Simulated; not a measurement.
Si: the effect of functional

Crystal: Si.

```
CELL_PARAMETERS angstrom
3.83132 0.00000 0.00000
-1.91566 3.31802 0.00000
0.00000 0.00000 6.33262
ATOMIC_POSITIONS crystal
Si 0.66667 0.33333 0.93699
Si 0.33333 0.66667 0.43699
Si 0.66667 0.33333 0.56301
Si 0.33333 0.66667 0.06301
```

This isn't the form of Si at room conditions, which is diamond.

Alike in all runs:

```yaml
Program: an electronic-structure code
Task: band structure
Potentials_or_basis: all-electron LAPW, scalar-relativistic
Cutoff: 197 eV (chosen from the basis error)
Basis_error_allowed: 0.002 eV/atom
k_mesh: 8 × 8 × 4
Occupations: fermi-dirac, width 0.05 eV
Spin: no spin polarisation
```

```csv
functional,gap on the mesh (eV),pressure (GPa)
PBEsol,0.31,-0.5
LDA,0.32,-2.1
r2SCAN,?,?
```

Q: What does the run with functional r2SCAN give?

A: gap on the mesh 0.60 eV; pressure 0.2 GPa.

Time and hardware: 3 timed runs behind this (inputs of 4 atoms) needed 11 to 13 s of wall time each, on 2 threads of AMD EPYC 7R43 (Zen 3). The hosts were shared, and the program was a development build.
